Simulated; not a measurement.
## GeSe2: computed properties

All numbers below come from an electronic-structure code, DFT PBE, scalar-relativistic, plane waves, PAW.

Settings: cutoff 420 eV, Γ-centred mesh 6×6×6 on the computed 6-atom cell, Gaussian smearing of 0.02 eV; no spin polarisation.

The structure is relaxed at this level of theory with its symmetry kept. This form isn't the usual stable structure of the compound.

```yaml
crystal:
  lattice:
    - [-3.02121, 3.02121, 4.85142]
    - [3.02121, -3.02121, 4.85142]
    - [3.02121, 3.02121, -4.85142]
  atoms:
    - { symbol: Ge, position: [0.75000, 0.25000, 0.50000] }
    - { symbol: Ge, position: [0.00000, 0.00000, 0.00000] }
    - { symbol: Se, position: [0.64003, 0.62500, 0.51503] }
    - { symbol: Se, position: [0.37500, 0.89003, 0.01503] }
    - { symbol: Se, position: [0.87500, 0.35997, 0.98497] }
    - { symbol: Se, position: [0.10997, 0.12500, 0.48497] }
```

Problem. Formation energy from the elements' standard states (uncorrected)?

Solution. -0.259 eV/atom.

Problem. Kohn–Sham band gap?

Solution. 1.61 eV.

Problem. Löwdin character of the top 1 eV of the valence band?

Solution. Se 4p 95 %.

Problem. Löwdin character of the lowest 1 eV of the conduction band?

Solution. Se 4p 61 %, Ge 4s 27 %.

Problem. Bader charges (e)?

Solution. Ge (2 in the cell) 0.91, Se (4 in the cell) -0.46.

Time and hardware: 3 timed runs behind this (inputs of 2 to 6 atoms) took 1.4 s to 1.9 min of wall time each, on one thread of Intel Xeon 6975P-C (Granite Rapids), where recorded. Among them: PBE single point, 1.9 min. Launch command of the longest: `dft run input.yaml --threads 1 --pin off --max-ram 2560MiB --backend cpu --events-out ev --progress --plain --runs-dir out`. Some hosts were shared, and the program was a development build.
